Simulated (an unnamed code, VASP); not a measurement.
Given: the input of a run of the unnamed code on GaSb.

The input input.yaml:

```yaml
crystal:
  lattice:
    - [0.0, 3.059, 3.059]
    - [3.059, 0.0, 3.059]
    - [3.059, 3.059, 0.0]
  atoms:
    - { symbol: Sb, position: [0.75, 0.75, 0.75] }
    - { symbol: Ga, position: [0.0, 0.0, 0.0] }
hamiltonian:
  xc: blyp
  pseudopotentials: { kind: paw }
kpoints:
  mp_grid: { grid: [8, 8, 8] }
scf:
  occupations: { method: fermi_dirac, width: 0.05 }
output:
  forces: true
  stress: true
  eigenvalues: true
relax:
  f_tol: 0.01
  max_steps: 40
  cell: { stress_tol: 0.05 }
```

Potentials or basis: unnamed-code PAW.

Command:

```console
$ dft run input.yaml --threads 2 --pin off --max-ram 5632MiB --backend cpu --events-out ev --progress --plain --runs-dir out
```

Problem. Translate it to VASP 6.6.1. Potentials there: VASP PAW PBE potentials, release 64 (Sb, Ga_d).

Solution. As run (the cutoff follows the program's own potentials):

Contents of INCAR:

```
AGGAC = 1.0 ; AGGAX = 1.0
ALDAC = 0.0 ; ALDAX = 1.0
ALGO = Normal ; EDIFF = 1E-6
EDIFFG = -0.02 ; ENCUT = 600
GGA = B5 ; IBRION = 2
ISIF = 3 ; ISMEAR = -1
LASPH = True ; LCHARG = False
LREAL = False ; LWAVE = False
NELM = 80 ; NSW = 60
PREC = Accurate ; SIGMA = 0.05
```

KPOINTS

```
k-points
0
Gamma
  8 8 8
```

The input POSCAR:

```
GaSb
1.0
    0.0000000000      3.0590000000      3.0590000000
    3.0590000000      0.0000000000      3.0590000000
    3.0590000000      3.0590000000      0.0000000000
Sb Ga
1 1
Direct
    0.7500000000      0.7500000000      0.7500000000
    0.0000000000      0.0000000000      0.0000000000
```

Potentials or basis: VASP PAW PBE potentials, release 64 (Sb, Ga_d).

The run is started by

```console
$ cat potpaw_PBE.64/Sb/POTCAR potpaw_PBE.64/Ga_d/POTCAR > POTCAR
$ mpirun -np 1 vasp_std > vasp.out
```

Both were run:

|  | VASP | unnamed code | unnamed code less VASP |
| --- | --- | --- | --- |
| gap on the k mesh at the Fermi level, each at its own relaxed structure (eV) | none | none | - |
| relaxed volume (Å³/atom) | 32.18 | 32.05 | -0.130 |
| relaxed cell length with the largest relative difference (Å) | 4.498 | 4.492 | -0.0061 |
| energy change over the relaxation (meV/atom) | -54 | -51 | +3.6 |

A gap of «none» marks a metal or a gap that the smearing closes. The two sets of potentials don't hold the same shells in valence.

Caveats: the volume moved by +12 % from the deposited cell, more than functionals usually miss; this crystal is a semiconductor, whose small gap the functional closes, so the metal is an error of the method; the PAW data sets were made with another functional, which shifts forces and pressure a little (VASP); the plane-wave basis is chosen anew once the cell has moved, so the energies of steps on either side of that aren't comparable (unnamed code); the PAW data sets come from PBE, with cores solved anew for the run's functional, which leaves a small shift of forces and pressure (unnamed code). The runs have no spin-orbit coupling, so splittings on Sb are missing. BLYP gives volumes clearly too large for solids.

Time and hardware:

- unnamed code: 14 s of wall time on 2 threads of an Intel Xeon at 2.7 GHz, started by `dft run input.yaml --threads 2 --pin off --max-ram 5632MiB --backend cpu --events-out ev --progress --plain --runs-dir out`.

Each run was timed once on a host shared with other jobs, which can slow it. The unnamed code's time covers its whole relaxation, of 5 steps. The unnamed code was a development build. These times show the scale of the cost.
